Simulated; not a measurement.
What moves the field gradients of Ta2O5?

Cell of run 1: a Materials Project structure (computed, not necessarily an observed phase), taken as it stands.

Space group Pbam (No. 55); a = 5.9983, b = 10.4070, c = 3.6819 Å.

```
site  Wyckoff  site symmetry       x       y       z
  Ta       4h            ..m  0.2127  0.8617  0.5000
  O5       4g            ..m  0.2865  0.9016  0.0000
  O9       4h            ..m  0.5271  0.7783  0.5000
 O13       2b          ..2/m  0.0000  0.0000  0.5000
```

One atom of each set is listed.

Relaxed positions (PBE, cell held):

Ta (0.2087, 0.8610, 0.5000)
O5 (0.2824, 0.8994, 0.0000)
O9 (0.5195, 0.7760, 0.5000)
O13 (0.0000, 0.0000, 0.5000)

All runs are DFT with the program (plane waves and PAW, scalar-relativistic unless spin–orbit coupling is named, Γ-centred meshes, Fermi–Dirac smearing where given) in this cell.

Run 1: PBE, gradients read without the response of the cores, atoms as given; 420 eV, 4×3×7 k-points, smearing 0.02 eV.
Run 2: PBE, gradients read without the response of the cores, atoms relaxed; 420 eV, 4×3×7 k-points, smearing 0.02 eV.
Run 3: r2SCAN, gradients read without the response of the cores, at the relaxed atoms; 500 eV, 4×3×7 k-points, smearing 0.02 eV.

(1) What does each run give, and what moves the gradients most?

## Answers

(1) 

```
run  Ta V_zz (η)  O5 V_zz (η)  O9 V_zz (η)  O13 V_zz (η)
  1  29.5 (0.60)  4.10 (0.51)  3.52 (0.76)   3.92 (0.76)
  2  30.7 (0.52)  4.02 (0.54)  3.40 (0.78)   3.78 (0.75)
  3  31.5 (0.50)  4.19 (0.66)  3.48 (0.79)   3.91 (0.81)
```

V_zz in 10²¹ V/m². Against run 1, the gradient tensors on these sites move by at most 1.59 in run 2 (Ta), 2.02 in run 3 (Ta). Taken one at a time, the positions of the atoms (as given or relaxed) move the tensors on these sites by up to 1.59 (largest principal value of the change, on Ta), the functional (r2SCAN with its higher cutoff) by 0.79 (Ta).

Without spin–orbit coupling the gradients at and beside Ta can be off by some per cent, at some sites by more. In runs 1, 3 the atoms aren't at the calculated equilibrium (largest force 0.28, 0.27 eV/Å).

Timing: 3 timed runs behind this (inputs of 14 atoms) took 29 to 57 s of wall time each, on one thread of Intel Xeon Platinum 8488C (Sapphire Rapids). Launch command: `dft run input.yaml --threads 1 --pin off --max-ram 3072MiB --backend cpu --events-out ev --progress --plain --runs-dir out`. The hosts were shared, so the times are rough. The program was a development build.
